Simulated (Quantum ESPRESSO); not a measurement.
## HfPbO3 under changes of volume

One of the cells (14.351 Å³/atom); the others are scaled copies at fixed shape and fractional positions:

```
Pb Hf O
1.0
     4.15548    0.00000    0.00000
     0.00000    4.15548    0.00000
     0.00000    0.00000    4.15548
Pb Hf O
1 1 3
Direct
  0.00000 0.00000 0.00000
  0.50000 0.50000 0.50000
  0.50000 0.50000 0.00000
  0.50000 0.00000 0.50000
  0.00000 0.50000 0.50000
```

The cell comes from a database or a generator and needn't be the stable form of this composition.

- Program: Quantum ESPRESSO 7.5
- Functional: LDA
- Potentials or basis: GBRV 1.5 LDA
- Cutoff: 612 eV
- Density cutoff: 4898 eV
- k mesh: 7 × 7 × 7
- Occupations: fermi-dirac, width 0.05 eV
- Spin: no spin polarisation

```csv
volume (Å³/atom),energy over the lowest point (meV/atom),pressure (GPa),gap on the mesh (eV)
13.490,0.00,1.1,2.81
13.777,1.22,-2.9,2.74
14.064,?,?,?
14.351,23.17,-9.6,2.59
14.638,42.55,-12.4,2.52
14.925,66.67,-15.0,2.45
15.212,95.10,-17.2,2.39
```

What does the run at 14.064 Å³/atom give?

Energy over the lowest point 9.17 meV/atom; pressure -6.5 GPa; gap on the mesh 2.66 eV.

Worked out: A Birch-Murnaghan fit of order 3 (a polynomial in V^(-2/3)) to the other rows has its minimum at 13.58 Å³/atom with B0 = V·E''(V) = 192 GPa and B' = 4.4. It gives 9.19 meV/atom at 14.064 Å³/atom, against the run's 9.17, and -dE/dV = -6.2 GPa, against -6.5. A straight line through the other rows of the gap, of slope -3.54 eV per unit of ln V, gives 2.66 eV, against the run's 2.66.

Energies are extrapolated to zero smearing.

Caveats: spin-orbit coupling is left out, which as a rule narrows the gap of such compounds by several tenths of an eV; an odd mesh through Γ misses points on the zone boundary, where band edges often lie.

Time and hardware: 7 timed runs behind this (LDA single point; inputs of 5 atoms) took 27 to 30 s of wall time each (median 29 s), on 2 MPI ranks of Intel Xeon Platinum 8259CL (Skylake/Cascade Lake). Launch command: `OMP_NUM_THREADS=1 mpirun -n 2 pw.x -nk 2 -in pw.in > pw.out`. The hosts were shared, so the times are rough.
